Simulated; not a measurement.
Input and command of a plane-wave DFT calculation:

```yaml
crystal:
  lattice:
    - [1.6022469821, -4.9256379267, 0.0]
    - [1.6022469821, 4.9256379267, 0.0]
    - [0.0, 0.0, 7.3353717848]
  atoms:
    - { symbol: Ca, position: [0.7512253876, 0.2487746124, 0.4904846816] }
    - { symbol: Ca, position: [0.2487746124, 0.7512253876, 0.9904846816] }
    - { symbol: Ir, position: [1.0000055817, -5.5817e-06, 0.7404756215], spin: 0.24 }
    - { symbol: Ir, position: [-5.5817e-06, 1.0000055817, 0.2404756215], spin: 0.24 }
    - { symbol: O, position: [0.077467185, 0.922532815, 0.4904868254] }
    - { symbol: O, position: [0.922532815, 0.077467185, 0.9904868254] }
    - { symbol: O, position: [0.3745368629, 0.6254631371, 0.6911605935] }
    - { symbol: O, position: [0.6254631371, 0.3745368629, 0.1911605935] }
    - { symbol: O, position: [0.3745441937, 0.6254558063, 0.289792278] }
    - { symbol: O, position: [0.6254558063, 0.3745441937, 0.789792278] }
basis:
  ecutwfc: 420
kpoints:
  mp_grid: { grid: [12, 12, 6] }
hamiltonian:
  xc: pbe
scf:
  occupations: { method: gaussian, width: 0.1 }
output:
  forces: true
  stress: true
  eigenvalues: true
  populations: true
magnetization:
  spin_polarized: true
relax:
  adjacent_minimum: "off"
  f_tol: 0.005
  max_steps: 80
  cell: { stress_tol: 0.05 }
```

```bash
dft run input.yaml --threads 2 --pin off --max-ram 5120MiB --backend cpu --events-out ev --progress --plain --runs-dir out
```

Processor: Intel(R) Xeon(R) CPU @ 2.80GHz (Skylake/Cascade Lake), 2 threads, on a host shared with other jobs.

Question: Estimate time, memory and problem size.

Answer: About 8 min on 2 threads of Intel(R) Xeon(R) CPU @ 2.80GHz (Skylake/Cascade Lake) (shared host), peak memory 1.6 GiB. It solves 56 bands at 172 k points (the mesh reduced by symmetry) with about 2293 plane waves (on the last cell), in 68 SCF iterations over 7 ionic steps.
